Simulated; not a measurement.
**Ga2AsP: the effect of functional**

Crystal: Ga2AsP.

```xyz
4
Lattice="1.9910 1.1495 6.5017 -1.9910 1.1495 6.5017 0.0000 -2.2990 6.5017" Properties=species:S:1:pos:R:3 pbc="T T T"
As    0.0000    0.0000   17.0683
Ga    0.0000    0.0000    9.7040
Ga    0.0000    0.0000    0.0477
P     0.0000    0.0000    7.3140
```

The cell comes from a database or a generator and needn't be the stable form of this composition.

The cell isn't the ideal one: volume scaled by 1.04.

Alike in all runs:

* Program: an electronic-structure code
* Task: single point
* Potentials or basis: built-in PAW
* k mesh: 8 × 8 × 8
* Occupations: fermi-dirac, width 0.05 eV
* Spin: no spin polarisation

Question: One run gave: gap on the mesh 0.65 eV; pressure -3.1 GPa; largest force 0.01 eV/Å. Which functional did it use?
A. LDA
B. r2SCAN
C. PBEsol

Answer: C.

| functional | cutoff | gap on the mesh (eV) | pressure (GPa) | largest force (eV/Å) |
| --- | --- | --- | --- | --- |
| LDA | 420 eV (not typed: the program's choice for these potentials) | 0.51 | -5.0 | 0.02 |
| PBEsol | 420 eV (not typed: the program's choice for these potentials) | 0.65 | -3.1 | 0.01 |
| r2SCAN | 500 eV (not typed: the program's choice for these potentials) | 1.19 | -2.8 | 0.02 |

Caveats: the PAW data sets come from PBE, with cores solved anew for the run's functional, which leaves a small shift of forces and pressure.

A k mesh can miss the band edges.

Wall time of the runs with 4 atoms in the input: LDA single point, 7.8 s; PBEsol single point, 9.4 s; r2SCAN single point, 27 s. They ran on one thread of Intel Xeon at 2.3 GHz. Launch command: `dft run input.yaml --threads 1 --pin off --max-ram 3584MiB --backend cpu --events-out ev --progress --plain --runs-dir out`. This isn't a like-for-like benchmark. The hosts were shared, so the times are rough. The program was a development build.
